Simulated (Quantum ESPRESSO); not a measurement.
# In2Pt (Damiaoite) (Fm-3m) in Quantum ESPRESSO: settings compared

One crystal, In2Pt (Damiaoite), is run at these levels: PBE, PBE+D3(BJ); tasks: band structure, single point, equation of state.

Program: Quantum ESPRESSO 7.5. These are calculated values, not measurements. Logs are shortened: lines on timing, memory, paths and dates and some standing lists are left out, and cuts for length are marked.

### 1 Starting point

Symmetry: Fm-3m, No. 225, cubic system. Conventional cell: a = 6.364 Å, b = 6.364 Å, c = 6.364 Å, α = 90.00°, β = 90.00°, γ = 90.00°. Around Pt (site symmetry m-3m) lie 8 In at 2.76 Å. In (site symmetry -43m) has 4 Pt at 2.76 Å as nearest neighbours.

### 2 Band structure, PBE

pw.in reads:

```
&CONTROL
  calculation = 'scf'
  prefix = 'pwscf'
  outdir = './tmp'
  pseudo_dir = './pseudo'
  tprnfor = .true.
  tstress = .true.
  disk_io = 'low'
/
&SYSTEM
  ibrav = 0
  nat = 3
  ntyp = 2
  ecutwfc = 84
  nbnd = 31
  occupations = 'smearing'
  smearing = 'fd'
  degauss = 0.00367493
/
&ELECTRONS
  conv_thr = 6d-10
  electron_maxstep = 120
  mixing_beta = 0.5
/
ATOMIC_SPECIES
Pt   195.0840 Pt.upf
In   114.8180 In.upf
CELL_PARAMETERS bohr
   0.0000000000    6.0131085286    6.0131085286
   6.0131085286    0.0000000000    6.0131085286
   6.0131085286    6.0131085286    0.0000000000
ATOMIC_POSITIONS bohr
Pt     0.0000000000    0.0000000000    0.0000000000
In     9.0196627928    9.0196627928    9.0196627928
In     3.0065542643    3.0065542643    3.0065542643
K_POINTS automatic
7 7 7 0 0 0
```

pp_density.in reads:

```
&INPUTPP
  prefix = 'pwscf'
  outdir = './tmp'
  filplot = 'density.dat'
  plot_num = 0
/
&PLOT
  nfile = 1
  filepp(1) = 'density.dat'
  iflag = 3
  output_format = 6
  fileout = 'density.cube'
/
```

pp_potential.in reads:

```
&INPUTPP
  prefix = 'pwscf'
  outdir = './tmp'
  filplot = 'potential.dat'
  plot_num = 11
/
&PLOT
  nfile = 1
  filepp(1) = 'potential.dat'
  iflag = 3
  output_format = 6
  fileout = 'potential.cube'
/
```

pp_elf.in reads:

```
&INPUTPP
  prefix = 'pwscf'
  outdir = './tmp'
  filplot = 'elf.dat'
  plot_num = 8
/
&PLOT
  nfile = 1
  filepp(1) = 'elf.dat'
  iflag = 3
  output_format = 6
  fileout = 'elf.cube'
/
```

bands.in reads:

```
&CONTROL
  calculation = 'bands'
  prefix = 'pwscf'
  outdir = './tmp'
  pseudo_dir = './pseudo'
  disk_io = 'low'
  verbosity = 'high'
/
&SYSTEM
  ibrav = 0
  nat = 3
  ntyp = 2
  ecutwfc = 84
  nbnd = 31
  occupations = 'smearing'
  smearing = 'fd'
  degauss = 0.00367493
/
&ELECTRONS
  conv_thr = 1d-08
  electron_maxstep = 120
  mixing_beta = 0.5
  diago_full_acc = .true.
  startingwfc = 'random'
/
ATOMIC_SPECIES
Pt   195.0840 Pt.upf
In   114.8180 In.upf
CELL_PARAMETERS bohr
   0.0000000000    6.0131085286    6.0131085286
   6.0131085286    0.0000000000    6.0131085286
   6.0131085286    6.0131085286    0.0000000000
ATOMIC_POSITIONS bohr
Pt     0.0000000000    0.0000000000    0.0000000000
In     9.0196627928    9.0196627928    9.0196627928
In     3.0065542643    3.0065542643    3.0065542643
K_POINTS crystal
60
 0.0000000000  0.0000000000  0.0000000000 1
 0.0625000000  0.0000000000  0.0625000000 1
 0.1250000000  0.0000000000  0.1250000000 1
 0.1875000000  0.0000000000  0.1875000000 1
 0.2500000000  0.0000000000  0.2500000000 1
 0.3125000000  0.0000000000  0.3125000000 1
 0.3750000000  0.0000000000  0.3750000000 1
 0.4375000000  0.0000000000  0.4375000000 1
 0.5000000000  0.0000000000  0.5000000000 1
 0.5000000000  0.0625000000  0.5625000000 1
 0.5000000000  0.1250000000  0.6250000000 1
 0.5000000000  0.1875000000  0.6875000000 1
 0.5000000000  0.2500000000  0.7500000000 1
 0.4375000000  0.3125000000  0.7500000000 1
 0.3750000000  0.3750000000  0.7500000000 1
 0.3375000000  0.3375000000  0.6750000000 1
 0.3000000000  0.3000000000  0.6000000000 1
 0.2625000000  0.2625000000  0.5250000000 1
 0.2250000000  0.2250000000  0.4500000000 1
 0.1875000000  0.1875000000  0.3750000000 1
 0.1500000000  0.1500000000  0.3000000000 1
 0.1125000000  0.1125000000  0.2250000000 1
 0.0750000000  0.0750000000  0.1500000000 1
 0.0375000000  0.0375000000  0.0750000000 1
 0.0000000000  0.0000000000  0.0000000000 1
 0.0625000000  0.0625000000  0.0625000000 1
 0.1250000000  0.1250000000  0.1250000000 1
 0.1875000000  0.1875000000  0.1875000000 1
 0.2500000000  0.2500000000  0.2500000000 1
 0.3125000000  0.3125000000  0.3125000000 1
 0.3750000000  0.3750000000  0.3750000000 1
 0.4375000000  0.4375000000  0.4375000000 1
 0.5000000000  0.5000000000  0.5000000000 1
 0.5250000000  0.4500000000  0.5250000000 1
 0.5500000000  0.4000000000  0.5500000000 1
 0.5750000000  0.3500000000  0.5750000000 1
 0.6000000000  0.3000000000  0.6000000000 1
 0.6250000000  0.2500000000  0.6250000000 1
 0.5833333333  0.2500000000  0.6666666667 1
 0.5416666667  0.2500000000  0.7083333333 1
 0.5000000000  0.2500000000  0.7500000000 1
 0.5000000000  0.2857142857  0.7142857143 1
 0.5000000000  0.3214285714  0.6785714286 1
 0.5000000000  0.3571428571  0.6428571429 1
 0.5000000000  0.3928571429  0.6071428571 1
 0.5000000000  0.4285714286  0.5714285714 1
 0.5000000000  0.4642857143  0.5357142857 1
 0.5000000000  0.5000000000  0.5000000000 1
 0.4821428571  0.4821428571  0.5357142857 1
 0.4642857143  0.4642857143  0.5714285714 1
 0.4464285714  0.4464285714  0.6071428571 1
 0.4285714286  0.4285714286  0.6428571429 1
 0.4107142857  0.4107142857  0.6785714286 1
 0.3928571429  0.3928571429  0.7142857143 1
 0.3750000000  0.3750000000  0.7500000000 1
 0.6250000000  0.2500000000  0.6250000000 1
 0.5937500000  0.1875000000  0.5937500000 1
 0.5625000000  0.1250000000  0.5625000000 1
 0.5312500000  0.0625000000  0.5312500000 1
 0.5000000000  0.0000000000  0.5000000000 1
```

Potentials or basis: PseudoDojo 0.4.1 SR PBE standard.

Command:

```sh
$ OMP_NUM_THREADS=1 pw.x -in pw.in > pw.out
$ OMP_NUM_THREADS=1 pp.x -in pp_density.in > pp_density.out
$ OMP_NUM_THREADS=1 pp.x -in pp_potential.in > pp_potential.out
$ OMP_NUM_THREADS=1 pp.x -in pp_elf.in > pp_elf.out
$ OMP_NUM_THREADS=1 pw.x -in bands.in > bands.out
```

pw.out:

```text
This program is part of the open-source Quantum ESPRESSO suite
     for quantum simulation of materials; please cite
[... 9 lines left out ...]
     --------------------
     sticks:   dense  smooth     PW     G-vecs:    dense   smooth      PW
     Sum        1663    1663    475                45143    45143    6879

     Using Slab Decomposition

     bravais-lattice index     =            0
     lattice parameter (alat)  =       8.5038  a.u.
     unit-cell volume          =     434.8376 (a.u.)^3
     number of atoms/cell      =            3
     number of atomic types    =            2
     number of electrons       =        44.00
     number of Kohn-Sham states=           31
     kinetic-energy cutoff     =      84.0000  Ry
     charge density cutoff     =     336.0000  Ry
     scf convergence threshold =      6.0E-10
     mixing beta               =       0.5000
     number of iterations used =            8  plain     mixing
     Exchange-correlation= PBE
                           (   1   4   3   4   0   0   0)

     celldm(1)=   8.503820  celldm(2)=   0.000000  celldm(3)=   0.000000
     celldm(4)=   0.000000  celldm(5)=   0.000000  celldm(6)=   0.000000

     crystal axes: (cart. coord. in units of alat)
               a(1) = (   0.000000   0.707107   0.707107 )
               a(2) = (   0.707107   0.000000   0.707107 )
               a(3) = (   0.707107   0.707107   0.000000 )

     reciprocal axes: (cart. coord. in units 2 pi/alat)
               b(1) = ( -0.707107  0.707107  0.707107 )
               b(2) = (  0.707107 -0.707107  0.707107 )
               b(3) = (  0.707107  0.707107 -0.707107 )

     PseudoPot. # 1 for Pt read from file:
     Pt.upf
     Pseudo is Norm-conserving + core correction, Zval = 18.0
     Generated using ONCVPSP code by D. R. Hamann
     Using radial grid of 1374 points,  8 beta functions with:
                l(1) =   0
                l(2) =   0
                l(3) =   1
                l(4) =   1
                l(5) =   2
                l(6) =   2
                l(7) =   3
                l(8) =   3

     PseudoPot. # 2 for In read from file:
     In.upf
     Pseudo is Norm-conserving + core correction, Zval = 13.0
     Generated using ONCVPSP code by D. R. Hamann
     Using radial grid of 1964 points,  6 beta functions with:
                l(1) =   0
                l(2) =   0
                l(3) =   1
                l(4) =   1
                l(5) =   2
                l(6) =   2

     atomic species   valence    mass     pseudopotential
     Pt               18.00   195.08400     Pt( 1.00)
     In               13.00   114.81800     In( 1.00)

     48 Sym. Ops., with inversion, found

   Cartesian axes

     site n.     atom                  positions (alat units)
         1        Pt     tau(   1) = (   0.0000000   0.0000000   0.0000000  )
         2        In     tau(   2) = (   1.0606602   1.0606602   1.0606602  )
         3        In     tau(   3) = (   0.3535534   0.3535534   0.3535534  )

     number of k points=    20  Fermi-Dirac smearing, width (Ry)=  0.0037
                       cart. coord. in units 2pi/alat
        k(    1) = (   0.0000000   0.0000000   0.0000000), wk =   0.0058309
        k(    2) = (   0.1010153   0.1010153  -0.1010153), wk =   0.0466472
        k(    3) = (   0.2020305   0.2020305  -0.2020305), wk =   0.0466472
        k(    4) = (   0.3030458   0.3030458  -0.3030458), wk =   0.0466472
        k(    5) = (   0.2020305  -0.0000000   0.0000000), wk =   0.0349854
        k(    6) = (   0.3030458   0.1010153  -0.1010153), wk =   0.1399417
[... 12 lines left out ...]
        k(   19) = (  -0.1010153  -0.5050763   0.7071068), wk =   0.1399417
        k(   20) = (   0.0000000  -0.4040610   0.6060915), wk =   0.1399417

     Dense  grid:    45143 G-vectors     FFT dimensions: (  50,  50,  50)

     Initial potential from superposition of free atoms

     starting charge      43.9921, renormalised to      44.0000
     Starting wfcs are   28 randomized atomic wfcs +    3 random wfcs

[... 32 lines left out ...]

          k = 0.2020-0.0000 0.0000 (  5709 PWs)   bands (ev):

   -84.5468 -38.7197 -38.7196 -38.7196  -0.8868  -0.8207  -0.7317  -0.6812
    -0.6812  -0.4125  -0.4125  -0.3834  -0.2550  -0.1580   4.3152   9.3601
     9.7798   9.7798  10.9044  11.0423  15.1466  16.1438  16.1438  16.3589
    18.6949  19.2522  20.2562  20.2562  21.3920  21.3920  21.9539
[... 31 lines left out ...]
   -84.5468 -38.7198 -38.7196 -38.7196  -0.8447  -0.7731  -0.7167  -0.6771
    -0.6498  -0.4446  -0.4209  -0.3988  -0.3005  -0.2109   4.6545   9.0345
     9.8121   9.9661  10.8694  11.0201  14.2365  14.2651  17.2077  17.3077
    18.2502  18.7467  19.5665  20.4898  20.7340  22.9513  24.1266

          k = 0.4041-0.0000 0.0000 (  5654 PWs)   bands (ev):

   -84.5468 -38.7200 -38.7196 -38.7196  -0.8604  -0.7785  -0.6457  -0.6135
    -0.6135  -0.4806  -0.4656  -0.4656  -0.3640  -0.1622   5.3586   8.8176
    10.1264  10.1264  10.4545  11.0334  13.3398  14.1042  14.1042  15.3667
    17.7906  21.5905  21.6645  21.6645  24.0635  24.0635  24.3696
[... 10 lines left out ...]
   -84.5468 -38.7201 -38.7198 -38.7196  -0.7283  -0.7207  -0.6828  -0.5817
    -0.5505  -0.5233  -0.5153  -0.4399  -0.4199  -0.3167   7.2577   7.9965
     9.5179  10.4111  10.4848  10.8977  11.2022  12.3556  13.7255  16.5009
    19.9713  20.6720  21.0418  22.7461  23.7797  24.2423  26.8284

          k = 0.0000-0.4041 0.4041 (  5648 PWs)   bands (ev):

   -84.5468 -38.7200 -38.7199 -38.7196  -0.7463  -0.6672  -0.6071  -0.6024
    -0.5964  -0.5088  -0.4820  -0.4713  -0.4495  -0.3471   6.5374   8.2499
     9.7055  10.4993  10.6436  10.6701  11.7183  12.1321  14.7239  16.9182
    19.5971  20.1181  20.8430  22.6136  22.8605  23.1755  25.8341

          k = 0.6061-0.0000 0.0000 (  5642 PWs)   bands (ev):

   -84.5468 -38.7202 -38.7197 -38.7197  -0.8391  -0.8138  -0.6520  -0.5577
    -0.5577  -0.5089  -0.5089  -0.5075  -0.3539  -0.1655   7.0465   8.4819
     9.1660  10.6882  10.6882  11.0260  11.5219  12.6398  12.6398  15.4710
    17.5012  23.5596  23.5596  24.3508  25.2436  25.5515  26.2025

          k =-0.0000-0.6061 0.6061 (  5638 PWs)   bands (ev):

   -84.5468 -38.7202 -38.7198 -38.7197  -0.8076  -0.7926  -0.6847  -0.5405
    -0.5375  -0.5371  -0.5264  -0.4686  -0.3703  -0.2066   7.9326   8.2486
     8.5603  10.8075  10.8702  10.8898  10.9848  12.1839  12.7410  15.9778
    18.0922  22.7762  22.8843  24.1187  24.9963  25.4369  26.8207

          k = 0.4041 0.2020 0.0000 (  5647 PWs)   bands (ev):

   -84.5468 -38.7200 -38.7197 -38.7196  -0.8105  -0.7384  -0.6134  -0.6056
    -0.5799  -0.5131  -0.5070  -0.4646  -0.3946  -0.2346   5.6630   8.5882
     9.9215  10.2720  10.6384  11.0530  12.2936  13.1280  14.7423  17.0107
    18.7124  19.3902  20.7419  22.1116  22.8210  24.9142  25.4451
[... 10 lines left out ...]
   -84.5468 -38.7202 -38.7198 -38.7197  -0.7905  -0.7644  -0.6690  -0.5659
    -0.5506  -0.5254  -0.5135  -0.4668  -0.3872  -0.2410   7.2635   8.3291
     9.3189  10.3676  10.7196  10.9583  11.2400  12.1059  13.0059  16.7608
    18.5519  20.6724  23.1864  23.2245  24.4896  25.9794  26.1946

          k = 0.0000-0.4041 0.6061 (  5647 PWs)   bands (ev):

   -84.5468 -38.7200 -38.7199 -38.7197  -0.7272  -0.7205  -0.7064  -0.6252
    -0.5380  -0.5272  -0.4885  -0.4233  -0.3872  -0.3374   7.7772   8.0726
     9.2580   9.8951  10.7630  10.9493  11.4161  11.6841  13.1512  17.6161
    19.5024  20.1335  21.2517  22.8424  24.7770  25.4619  26.3281

     the Fermi energy is    13.9158 ev

!    total energy              =    -527.09216803 Ry
     estimated scf accuracy    <          7.6E-11 Ry
     smearing contrib. (-TS)   =      -0.00095295 Ry
     internal energy E=F+TS    =    -527.09121507 Ry

     The total energy is F=E-TS. E is the sum of the following terms:
     one-electron contribution =    -169.76057099 Ry
     hartree contribution      =     116.01651994 Ry
     xc contribution           =    -127.92512014 Ry
     ewald contribution        =    -345.42204388 Ry

     convergence has been achieved in   9 iterations

     Forces acting on atoms (cartesian axes, Ry/au):

     atom    1 type  1   force =     0.00000000   -0.00000000   -0.00000000
     atom    2 type  2   force =    -0.00000000   -0.00000000    0.00000000
     atom    3 type  2   force =     0.00000000    0.00000000   -0.00000000

     Total force =     0.000000     Total SCF correction =     0.000000

     Computing stress (Cartesian axis) and pressure

          total   stress  (Ry/bohr**3)                   (kbar)     P=       56.79
   0.00038608   0.00000000   0.00000000           56.79        0.00        0.00
   0.00000000   0.00038608   0.00000000            0.00       56.79        0.00
   0.00000000   0.00000000   0.00038608            0.00        0.00       56.79

=------------------------------------------------------------------------------=
   JOB DONE.
=------------------------------------------------------------------------------=
```

Run time: 5.3 min. Hardware: 1 thread of Arm Neoverse V1, shared host; peak memory 0.21 GiB.

What came out:

```yaml
Free_energy: -7171.4543 eV
Pressure: 5.7 GPa
Band_gap_on_the_k_mesh: none (metal or under the smearing width)
```

Levels at the corners of the path, in eV from the Fermi level:
```
point  band 20  band 21  band 22  band 23  band 24  band 25
    Γ    -2.87     1.06     4.47     4.47     4.47     4.77
    X    -2.89    -2.57    -1.55    -1.55     1.57     3.56
    W    -2.78    -2.52    -2.52    -1.03     4.78     4.78
    K    -3.16    -2.64    -1.93    -0.56     2.47     5.49
    Γ    -2.87     1.06     4.47     4.47     4.47     4.77
    L    -2.86    -2.86     1.48     1.48     3.31     3.46
    U    -3.16    -2.64    -1.93    -0.56     2.47     5.49
    W    -2.78    -2.52    -2.52    -1.03     4.78     4.78
    L    -2.86    -2.86     1.48     1.48     3.31     3.46
    K    -3.16    -2.64    -1.93    -0.56     2.47     5.49
    U    -3.16    -2.64    -1.93    -0.56     2.47     5.49
    X    -2.89    -2.57    -1.55    -1.55     1.57     3.56
```

Caveat: spin-orbit coupling is left out, which moves the levels of the heavy elements.

### 3 Single point, PBE+D3(BJ), 20.19 Å³/atom

pw.in reads:

```
&CONTROL
  calculation = 'scf'
  prefix = 'pwscf'
  outdir = './tmp'
  pseudo_dir = './pseudo'
  tprnfor = .true.
  tstress = .true.
  disk_io = 'nowf'
/
&SYSTEM
  ibrav = 0
  nat = 3
  ntyp = 2
  ecutwfc = 84
  nbnd = 31
  occupations = 'smearing'
  smearing = 'fd'
  degauss = 0.00367493
  vdw_corr = 'grimme-d3'
  dftd3_version = 4
/
&ELECTRONS
  conv_thr = 6d-10
  electron_maxstep = 120
  mixing_beta = 0.5
/
ATOMIC_SPECIES
Pt   195.0840 Pt.upf
In   114.8180 In.upf
CELL_PARAMETERS angstrom
   0.0000000000    3.1170429979    3.1170429979
   3.1170429979    0.0000000000    3.1170429979
   3.1170429979    3.1170429979    0.0000000000
ATOMIC_POSITIONS crystal
Pt     0.0000000000    0.0000000000    0.0000000000
In     0.7500000000    0.7500000000    0.7500000000
In     0.2500000000    0.2500000000    0.2500000000
K_POINTS automatic
7 7 7 0 0 0
```

Potentials or basis: PseudoDojo 0.4.1 SR PBE standard.

Command:

```sh
$ OMP_NUM_THREADS=1 pw.x -in pw.in > pw.out
```

Wall time 72 s (1 thread of Arm Neoverse V1, shared host); peak memory 0.15 GiB.

The run converged. Its results:

```
Free energy            : -7172.5658 eV
Pressure               : 11.0 GPa
Band gap on the k mesh : none (metal or under the smearing width)
```

Caveat: pairwise dispersion overbinds metals, which lowers pressure and volume.

(Part 1 of 2 ends here.)
